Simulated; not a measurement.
# K2Te: the cell at several levels of theory, part 3 of 3

Plane waves.

## Step 5: Relaxing with LDA

The cell of step 2 is the starting point.

input.yaml

```yaml
crystal:
  lattice:
    - [0.0, 4.1149132948, 4.1149132948]
    - [4.1149132948, 0.0, 4.1149132948]
    - [4.1149132948, 4.1149132948, 0.0]
  atoms:
    - { symbol: K, position: [0.25, 0.25, 0.25] }
    - { symbol: K, position: [0.75, 0.75, 0.75] }
    - { symbol: Te, position: [0.0, 0.0, 0.0] }
kpoints:
  mp_grid: { grid: [6, 6, 6] }
hamiltonian:
  xc: lda
scf:
  occupations: { method: fermi_dirac, width: 0.02 }
relax:
  f_tol: 0.005
  cell: {}
```

Started as:

```bash
$ dft run input.yaml --threads 2 --pin off --max-ram 2211MiB --backend cpu --events-out ev --progress --plain --runs-dir out
```

The log of the run:

```text
Warning: RAYON_NUM_THREADS=2 ignored (pool sized by the plan → 2); use --threads N
Engine: dft, x86_64-unknown-linux-gnu
Pseudopotentials: kind: paw
Pseudopotential: K, paw, valence charge 9, recommended cutoff 420 eV (normal), K.paw
Pseudopotential: Te, paw, valence charge 16, recommended cutoff 420 eV (normal), Te.paw
Functional definition: SPW92
  exchange = slater_x
  correlation = pw_c
Crystal: 3 atoms, lattice volume = 139.352 Å³
Basis set: ecut = 420 eV, 2733 PW (Γ)
Bands: 21, of which v1, the nominal top of the filled ones, is band 17 counted from 1 (16 counted from 0)
Symmetry: 48 space group operations
Space group: Fm-3m (ITA 225), of the structure as read, at distance tolerance 5.2e-5 Å
k-points: 16 of 216
Non-local potential: K, projectors of the file, l = 0: 3, l = 1: 2, l = 2: 2
Non-local potential: Te, projectors of the file, l = 0: 2, l = 1: 2, l = 2: 2, l = 3: 2
PAW form: soft (Blöchl's): semilocal exchange-correlation on the pseudo side does not see the compensation charge
PAW frozen core: K, regenerated for the run's functional, and the local potential with it (the file was generated under x = pbe(κ = 0.804, μ = 0.2195149727645171), c = pbe(β = 0.06672455060314922))
PAW frozen core: Te, regenerated for the run's functional, and the local potential with it (the file was generated under x = pbe(κ = 0.804, μ = 0.2195149727645171), c = pbe(β = 0.06672455060314922))
PAW one-centre angular grid: K, 110 points (default); XC on 64 Gauss nodes
PAW one-centre angular grid: Te, 590 points (default); XC on 64 Gauss nodes
Initial density: superposition of atomic densities (neutral atoms: chi_scale 0, normalization atom), corrected by the library's trained network
Initial wavefunctions: pseudopotential atomic-orbital guess
Functional: x = slater, c = lda
SCF iter   1: F=—  HF=-9822.758314 eV  |F-HF|=—  |Δ(HF+E_count)|=         —  Δρ=4.20e-3  dr2=1.20e-2  ethr=1.77e-3  ⟨swp⟩=7.3  Hψ=1905  notcnv=0
preconditioner: auto → none  [insulator: Δε(μ)=1.892 eV  Ē_g=13.200 eV  σ=0.020 eV  W_gap=1.00  n_scr=14 (ndim 8)  ℏωp=14.1 eV  f_vac=0.198  D(μ)=0.00/eV (n_scr^D=0)  ε∞_Penn≈2.1]
SCF iter   2: F=—  HF=-9822.754639 eV  |F-HF|=—  |Δ(HF+E_count)|=   3.67e-3  Δρ=2.07e-3  dr2=2.30e-3  ethr=3.54e-5  ⟨swp⟩=2.1  Hψ=558  notcnv=0
SCF iter   3: F=—  HF=-9822.754270 eV  |F-HF|=—  |Δ(HF+E_count)|=   3.69e-4  Δρ=2.02e-4  dr2=1.28e-4  ethr=6.77e-6  ⟨swp⟩=1.9  Hψ=505  notcnv=0
SCF iter   4: F=—  HF=-9822.754239 eV  |F-HF|=—  |Δ(HF+E_count)|=   3.09e-5  Δρ=5.76e-5  dr2=7.90e-6  ethr=3.76e-7  ⟨swp⟩=2.0  Hψ=406  notcnv=0
SCF iter   5: F=—  HF=-9822.754235 eV  |F-HF|=—  |Δ(HF+E_count)|=   4.49e-6  Δρ=1.25e-5  dr2=3.12e-7  ethr=2.32e-8  ⟨swp⟩=2.0  Hψ=608  notcnv=0
SCF iter   6: F=-9822.754235 eV  HF=-9822.754235 eV  |F-HF|=1.31e-9  |Δ(HF+E_count)|=   2.43e-8  Δρ=3.37e-6  dr2=1.37e-8  ethr=2.94e-10  ⟨swp⟩=4.6  Hψ=1106  notcnv=0
SCF 1 converged in 6 iterations: F = -9822.754235 eV  dr2 = 1.37e-8
relax step   1: F+E_penalty+E_count = -9822.75423473 eV  Δ(F+E_penalty+E_count) = +0.000e0 eV  max|allowed force component| = 9.252e-18 eV/Å  Δτ_max = 0.0000 Å  P = -1.472 GPa  Ω = 139.352 Å³  (6 SCF iters, dr2 threshold 1.00e-7 eV, accepted)
Crystal: 3 atoms, lattice volume = 132.834 Å³
Basis set: ecut = 420 eV, 2637 PW (Γ)
Initial density: handed on by an earlier stage of this run
Initial wavefunctions: those handed on with the density
iter 1 solved again at ethr=6.21e-6 eV; its pass at ethr=3.10e-3 eV (dr2=2.11e-3 eV) is discarded
SCF iter   1: F=—  HF=-9822.804916 eV  |F-HF|=—  |Δ(HF+E_count)|=         —  Δρ=9.50e-4  dr2=2.36e-3  ethr=6.21e-6  ⟨swp⟩=2.2  Hψ=2140  notcnv=0
preconditioner: auto → none  [insulator: Δε(μ)=1.977 eV  Ē_g=13.280 eV  σ=0.020 eV  W_gap=1.00  n_scr=14 (ndim 8)  ℏωp=14.4 eV  f_vac=0.171  D(μ)=0.00/eV (n_scr^D=0)  ε∞_Penn≈2.2]
SCF iter   2: F=—  HF=-9822.804301 eV  |F-HF|=—  |Δ(HF+E_count)|=   6.15e-4  Δρ=3.27e-4  dr2=3.48e-4  ethr=6.21e-6  ⟨swp⟩=3.1  Hψ=719  notcnv=0
SCF iter   3: F=—  HF=-9822.804264 eV  |F-HF|=—  |Δ(HF+E_count)|=   3.68e-5  Δρ=1.70e-4  dr2=5.69e-5  ethr=1.02e-6  ⟨swp⟩=2.0  Hψ=400  notcnv=0
SCF iter   4: F=—  HF=-9822.804284 eV  |F-HF|=—  |Δ(HF+E_count)|=   2.00e-5  Δρ=2.53e-5  dr2=1.52e-6  ethr=1.67e-7  ⟨swp⟩=1.8  Hψ=349  notcnv=0
SCF iter   5: F=-9822.804285 eV  HF=-9822.804285 eV  |F-HF|=1.58e-8  |Δ(HF+E_count)|=   3.12e-7  Δρ=3.73e-6  dr2=1.70e-8  ethr=8.82e-10  ⟨swp⟩=4.7  Hψ=1138  notcnv=0
SCF 2 converged in 5 iterations: F = -9822.804285 eV  dr2 = 1.70e-8
relax step   2: F+E_penalty+E_count = -9822.80428477 eV  Δ(F+E_penalty+E_count) = -5.005e-2 eV  max|allowed force component| = 3.238e-17 eV/Å  Δτ_max = 0.0000 Å  P = -0.943 GPa  Ω = 132.834 Å³  energy of the carried Pulay correction = +4.031e-4 eV  (5 SCF iters, dr2 threshold 3.00e-7 eV, accepted)
Crystal: 3 atoms, lattice volume = 122.631 Å³
Basis set: ecut = 420 eV, 2421 PW (Γ)
iter 1 solved again at ethr=1.34e-5 eV; its pass at ethr=3.10e-3 eV (dr2=4.57e-3 eV) is discarded
SCF iter   1: F=—  HF=-9822.830758 eV  |F-HF|=—  |Δ(HF+E_count)|=         —  Δρ=1.54e-3  dr2=4.97e-3  ethr=1.34e-5  ⟨swp⟩=2.2  Hψ=2185  notcnv=0
preconditioner: auto → none  [insulator: Δε(μ)=2.142 eV  Ē_g=13.356 eV  σ=0.020 eV  W_gap=1.00  n_scr=14 (ndim 8)  ℏωp=15.0 eV  f_vac=0.156  D(μ)=0.00/eV (n_scr^D=0)  ε∞_Penn≈2.3]
SCF iter   2: F=—  HF=-9822.829481 eV  |F-HF|=—  |Δ(HF+E_count)|=   1.28e-3  Δρ=5.34e-4  dr2=7.18e-4  ethr=1.34e-5  ⟨swp⟩=4.0  Hψ=733  notcnv=0
SCF iter   3: F=—  HF=-9822.829434 eV  |F-HF|=—  |Δ(HF+E_count)|=   4.68e-5  Δρ=2.77e-4  dr2=1.25e-4  ethr=2.11e-6  ⟨swp⟩=2.0  Hψ=399  notcnv=0
SCF iter   4: F=—  HF=-9822.829460 eV  |F-HF|=—  |Δ(HF+E_count)|=   2.60e-5  Δρ=8.62e-5  dr2=1.45e-5  ethr=3.67e-7  ⟨swp⟩=1.7  Hψ=347  notcnv=0
SCF iter   5: F=—  HF=-9822.829462 eV  |F-HF|=—  |Δ(HF+E_count)|=   2.25e-6  Δρ=1.28e-5  dr2=3.57e-7  ethr=4.25e-8  ⟨swp⟩=2.9  Hψ=520  notcnv=0
SCF iter   6: F=-9822.829462 eV  HF=-9822.829462 eV  |F-HF|=8.02e-10  |Δ(HF+E_count)|=   1.85e-7  Δρ=1.02e-6  dr2=2.01e-9  ethr=8.82e-10  ⟨swp⟩=4.0  Hψ=1104  notcnv=0
SCF 3 converged in 6 iterations: F = -9822.829462 eV  dr2 = 2.01e-9
relax step   3: F+E_penalty+E_count = -9822.82946232 eV  Δ(F+E_penalty+E_count) = -2.518e-2 eV  max|allowed force component| = 6.014e-17 eV/Å  Δτ_max = 0.0000 Å  P = +0.263 GPa  Ω = 122.631 Å³  energy of the carried Pulay correction = +1.074e-3 eV  (6 SCF iters, dr2 threshold 3.00e-7 eV, accepted)
Crystal: 3 atoms, lattice volume = 124.723 Å³
iter 1 solved again at ethr=4.81e-7 eV; its pass at ethr=3.10e-3 eV (dr2=1.63e-4 eV) is discarded
SCF iter   1: F=—  HF=-9822.830864 eV  |F-HF|=—  |Δ(HF+E_count)|=         —  Δρ=3.29e-4  dr2=2.21e-4  ethr=4.81e-7  ⟨swp⟩=3.1  Hψ=2108  notcnv=0
preconditioner: auto → none  [insulator: Δε(μ)=2.150 eV  Ē_g=13.331 eV  σ=0.020 eV  W_gap=1.00  n_scr=14 (ndim 8)  ℏωp=14.9 eV  f_vac=0.165  D(μ)=0.00/eV (n_scr^D=0)  ε∞_Penn≈2.2]
SCF iter   2: F=—  HF=-9822.830815 eV  |F-HF|=—  |Δ(HF+E_count)|=   4.91e-5  Δρ=1.15e-4  dr2=3.44e-5  ethr=4.81e-7  ⟨swp⟩=2.0  Hψ=599  notcnv=0
SCF iter   3: F=—  HF=-9822.830814 eV  |F-HF|=—  |Δ(HF+E_count)|=   1.10e-6  Δρ=5.98e-5  dr2=5.93e-6  ethr=1.01e-7  ⟨swp⟩=2.0  Hψ=399  notcnv=0
SCF iter   4: F=—  HF=-9822.830815 eV  |F-HF|=—  |Δ(HF+E_count)|=   1.43e-6  Δρ=2.15e-5  dr2=8.77e-7  ethr=1.75e-8  ⟨swp⟩=1.7  Hψ=347  notcnv=0
SCF iter   5: F=-9822.830815 eV  HF=-9822.830815 eV  |F-HF|=8.72e-9  |Δ(HF+E_count)|=   1.44e-7  Δρ=3.59e-6  dr2=2.66e-8  ethr=5.10e-10  ⟨swp⟩=4.2  Hψ=1118  notcnv=0
SCF 4 converged in 5 iterations: F = -9822.830815 eV  dr2 = 2.66e-8
relax step   4: F+E_penalty+E_count = -9822.83081542 eV  Δ(F+E_penalty+E_count) = -1.353e-3 eV  max|allowed force component| = 6.091e-17 eV/Å  Δτ_max = 0.0000 Å  P = -0.030 GPa  Ω = 124.723 Å³  energy of the carried Pulay correction = +9.325e-4 eV  (5 SCF iters, dr2 threshold 1.74e-7 eV, accepted)
Initial wavefunctions: pseudopotential atomic-orbital guess (no wavefunctions were taken with the density)
iter 1 solved again at ethr=1.53e-7 eV; its pass at ethr=3.10e-3 eV (dr2=5.19e-5 eV) is discarded
SCF iter   1: F=—  HF=-9822.830053 eV  |F-HF|=—  |Δ(HF+E_count)|=         —  Δρ=6.97e-5  dr2=8.72e-7  ethr=1.53e-7  ⟨swp⟩=3.2  Hψ=2704  notcnv=0
preconditioner: auto → none  [insulator: Δε(μ)=2.141 eV  Ē_g=13.332 eV  σ=0.020 eV  W_gap=1.00  n_scr=14 (ndim 8)  ℏωp=14.9 eV  f_vac=0.164  D(μ)=0.00/eV (n_scr^D=0)  ε∞_Penn≈2.2]
SCF iter   2: F=—  HF=-9822.830052 eV  |F-HF|=—  |Δ(HF+E_count)|=   7.83e-7  Δρ=3.32e-5  dr2=2.14e-7  ethr=2.57e-9  ⟨swp⟩=2.1  Hψ=607  notcnv=0
SCF iter   3: F=—  HF=-9822.830052 eV  |F-HF|=—  |Δ(HF+E_count)|=   1.80e-8  Δρ=6.17e-6  dr2=4.94e-8  ethr=6.30e-10  ⟨swp⟩=2.0  Hψ=400  notcnv=0
SCF iter   4: F=—  HF=-9822.830052 eV  |F-HF|=—  |Δ(HF+E_count)|=   1.48e-8  Δρ=2.10e-6  dr2=1.34e-9  ethr=1.45e-10  ⟨swp⟩=2.7  Hψ=542  notcnv=0
SCF iter   5: F=-9822.830052 eV  HF=-9822.830052 eV  |F-HF|=1.82e-12  |Δ(HF+E_count)|=  1.44e-10  Δρ=1.65e-7  dr2=1.34e-11  ethr=1.00e-12  ⟨swp⟩=4.9  Hψ=1731  notcnv=0
SCF 5 converged in 5 iterations: F = -9822.830052 eV  dr2 = 1.34e-11
relax step   5: F+E_penalty+E_count = -9822.83005205 eV  Δ(F+E_penalty+E_count) = +7.634e-4 eV  max|allowed force component| = 6.168e-17 eV/Å  Δτ_max = 0.0000 Å  P = -0.034 GPa  Ω = 124.723 Å³  stress off target by 3.45e-2 GPa  SCF on the basis re-selected at this cell (its energy is not comparable with the rows above)  (5 SCF iters)
basis re-selected at this cell: Δ(F+E_penalty+E_count) = +7.634e-4 eV, ΔP = -0.004 GPa vs the last step (what re-selecting the basis moved, of the pressure what is left beyond the Pulay correction that the steps carried, after the strain that the cell walked since its last selection, with what the two solves' SCF thresholds leave and, on support functions, any second-order correction that the steps lacked; it is no measure of the basis error at this ecutwfc). This SCF's stress stands 3.45e-2 GPa from its target on what of the cell is left free (relax.cell.stress_tol is 5.00e-2 GPa) and its largest allowed force component is 6.17e-17 eV/Å (relax.f_tol is 5.00e-3 eV/Å): within both
SCF converged after 5 iterations
Free energy (F): -9822.830052 eV
Harris-Foulkes:  -9822.830052 eV  (|F-HF|=1.82e-12)
Internal energy: -9822.830052 eV  (E = F + TS)
E sigma→0 (E₀):  -9822.830052 eV
Fermi energy:    3.944246 eV
--- Per-component energies (eV) ---
  E_band       = -533.071591
  E_kinetic    = 690.384970
  E_local      = -2998.175015  (includes V_loc(G=0)·N_el)
  E_nonlocal   = -273.101687
  E_hartree    = 1462.722968
  E_xc         = -390.254608
  E_vxc        = -432.561646  (∫ρ·V_xc dr)
  E_paw        = -5996.260213  (= ΣΔE_a)
  E_vpaw       = -445.064103  (= ΣTr[D̂ρ^β])
  E_aug_tail   = -0.000192  (compensation charges beyond the density's cutoff)
  E_ewald      = -2319.339936
  E_core_change = 1.193661  (= ΣΔE_core)
  E_smearing   = -0.000000  (= −TS)
  E_closure    = -0.000000  (closes the sum)
  Σ components = -9822.830052   (vs F -9822.830052, Δ=0.00e0)
--- Forces (eV/Å), atoms counted from 1 ---
  atom   1  K     -0.00000000     0.00000000     0.00000000
  atom   2  K     -0.00000000    -0.00000000    -0.00000000
  atom   3  Te    -0.00000000     0.00000000    -0.00000000
  max |Σ_I F_I| component: 1.85e-17 eV/Å
--- Stress (GPa, compression-positive) ---
       -0.034465       0.000000      -0.000000
        0.000000      -0.034465       0.000000
       -0.000000       0.000000      -0.034465
  P = ⅓ Tr σ = -0.0345 GPa (-0.345 kbar)
--- Relaxed structure (4 steps of the walk, 4 accepted, 1 SCFs on fresh bases) ---
  F+E_penalty+E_count = -9822.83005205 eV   max|allowed force component| = 6.168e-17 eV/Å   (the final SCF, on the basis selected at the relaxed cell)
  cell:  # Å, volume = 124.7229 Å³
    - [9.553822561679228e-35, 3.96556818097411, 3.96556818097411]
    - [3.96556818097411, 8.279979553455331e-34, 3.96556818097411]
    - [3.96556818097411, 3.96556818097411, -1.6559959106910665e-34]
  atoms:
    - { symbol: K, position: [0.25, 0.25, 0.25] }
    - { symbol: K, position: [0.75, 0.75, 0.75] }
    - { symbol: Te, position: [4.625111478868151e-34, -4.378092172899085e-34, -4.969638405614479e-34] }
```

Run time: 3.9 s. Hardware: 2 threads of Intel Xeon Platinum 8488C (Sapphire Rapids), shared host; peak memory 0.52 GiB.

Ionic steps:

```
step  energy change (meV/atom)  largest force (eV/Å)  pressure (GPa)  volume (Å³/atom)
   1                       0.0                0.0000           -1.47            46.451
   2                     -16.7                0.0000           -0.94            44.278
   3                     -25.1                0.0000            0.26            40.877
   4                     -25.5                0.0000           -0.03            41.574
   5                     -25.3                0.0000           -0.03            41.574
```

Step 5 solves the same cell on a plane-wave basis chosen anew, so the energy can jump there without a move.

The table lists every geometry solved, with passes on a fresh basis, whose energies don't compare exactly with the rows above.

```
                       before   after    change
                a (Å)   8.230   7.931   -3.63 %
     volume (Å³/atom)  46.451  41.574  -10.50 %
shortest distance (Å)   3.564   3.434   -3.63 %
          space group   Fm-3m   Fm-3m      same
```

## Step 6: Relaxation with HSE06

The cell of step 3 is the starting point.

input.yaml

```yaml
crystal:
  lattice:
    - [0.0, 4.0908710618, 4.0908710618]
    - [4.0908710618, 0.0, 4.0908710618]
    - [4.0908710618, 4.0908710618, 0.0]
  atoms:
    - { symbol: K, position: [0.25, 0.25, 0.25] }
    - { symbol: K, position: [0.75, 0.75, 0.75] }
    - { symbol: Te, position: [0.0, 0.0, 0.0] }
kpoints:
  mp_grid: { grid: [4, 4, 4] }
hamiltonian:
  xc: hse06
scf:
  occupations: { method: fermi_dirac, width: 0.02 }
relax:
  f_tol: 0.005
  cell: {}
```

Started as:

```bash
$ dft run input.yaml --threads 2 --pin off --max-ram 2211MiB --backend cpu --events-out ev --progress --plain --runs-dir out
```

The log of the run, cut to the lines that bear on the results:

```text
Warning: RAYON_NUM_THREADS=2 ignored (pool sized by the plan → 2); use --threads N
[...]
[... 3 set-up lines as earlier in the session ...]
Functional definition: HSE06
[...]
Crystal: 3 atoms, lattice volume = 136.923 Å³
[...]
  cell:  # Å, volume = 137.1924 Å³
    - [-5.09537203289559e-35, 4.093549496963022, 4.093549496963022]
    - [4.093549496963022, -6.36921504111948e-36, 4.093549496963022]
    - [4.093549496963022, 4.093549496963022, 7.006136545231437e-35]
  atoms:
    - { symbol: K, position: [0.24999999999999997, 0.24999999999999997, 0.24999999999999997] }
    - { symbol: K, position: [0.7499999999999999, 0.7499999999999999, 0.7499999999999999] }
    - { symbol: Te, position: [1.0727574095525048e-35, -1.2035316461455721e-35, -7.458218180698366e-36] }
```

Wall time 56 s (2 threads of Intel Xeon Platinum 8488C (Sapphire Rapids), shared host); peak memory 1.7 GiB.

The steps:

```
step  energy change (meV/atom)  largest force (eV/Å)  pressure (GPa)  volume (Å³/atom)
   1                       0.0                0.0000            0.06            45.641
   2                       0.0                0.0000            0.03            45.731
   3                       0.0                0.0000            0.03            45.731
```

The table lists every geometry solved, with passes on a fresh basis, whose energies don't compare exactly with the rows above.

|  | before | after | change |
| --- | --- | --- | --- |
| a (Å) | 8.182 | 8.187 | +0.07 % |
| volume (Å³/atom) | 45.641 | 45.731 | +0.20 % |
| shortest distance (Å) | 3.543 | 3.545 | +0.07 % |
| space group | Fm-3m | Fm-3m | same |

## Step 7: Results

This closing draws on all 3 parts.

```
 level  a (Å)  volume (Å³/atom)  space group  SCF geometries
   PBE  8.230            46.451        Fm-3m               4
r2SCAN  8.182            45.641        Fm-3m               4
PBEsol  8.085            44.037        Fm-3m               4
   LDA  7.931            41.574        Fm-3m               5
 HSE06  8.187            45.731        Fm-3m               3
```

**Reading.** From the start to the first minimum the volume moved by +2.9 %. The volume runs from LDA (least) to PBE (most), a spread of 11.7 %, or 3.8 % in length if all axes shared it alike. The meshes differ: PBE 6×6×6, r2SCAN 6×6×6, PBEsol 6×6×6, LDA 6×6×6, HSE06 4×4×4.
